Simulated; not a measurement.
## HCl: what symmetry allows forces and stress to be

```yaml
crystal:
  lattice:
    - [0.00000, 2.73750, 2.73750]
    - [2.73750, 0.00000, 2.73750]
    - [2.73750, 2.73750, 0.00000]
  atoms:
    - { symbol: H, position: [0.00822, 0.00822, 0.99178] }
    - { symbol: Cl, position: [0.50000, 0.50000, 0.50000] }
```

These are results of DFT PBE, scalar-relativistic, plane waves, PAW, not measurements.

Settings: cutoff 420 eV, Γ-centred mesh 12×12×12 on the computed 2-atom cell, Gaussian smearing of 0.10 eV; no spin polarisation.

This distorted cell has space group I4mm, with 8 operations.

**Question.** Without a calculation: in which directions can each atom feel a force?

**Answer.** A force must be left unchanged by every operation that keeps its atom in place, so it lies in the space that those operations leave fixed. Atoms that the group maps onto each other feel forces of one size.
| atom | site symmetry | operations at the site | equivalent to atom | allowed force (Cartesian) |
| --- | --- | --- | --- | --- |
| H1 | 4mm | 8 | 1 | along (0.00, 0.00, 1.00) |
| Cl2 | 4mm | 8 | 2 | along (0.00, 0.00, 1.00) |

That leaves 2 independent force components of 6, tied by 1 condition that the forces sum to zero, so 1 remains. A relaxation in this cell that keeps the symmetry moves the atoms in these directions alone.

**Question.** And the stress tensor?

**Answer.** It must be invariant under the point group, which leaves 2 independent components: yz, xz, xy vanish; xx = yy.

**Question.** Do the computed values obey this?

**Answer.** Yes. Forces (eV/Å):
```
H1   0.000  0.000  0.172
Cl2  0.000  0.000 -0.171
```

Stress (GPa, compression positive, xx yy zz yz xz xy): -8.82 -8.82 -8.94 0.00 0.00 0.00. The program imposes the same operations on density, forces and stress, so this confirms the analysis and is no independent test of the calculation.

Timing: the PBE single point behind this (2 atoms in its input) took 5.5 s of wall time on one thread (processor not recorded). Command: `dft run input.yaml --threads 1 --pin off --max-ram 1331MiB --backend cpu --events-out ev --progress --plain --runs-dir out`. The program was a development build.
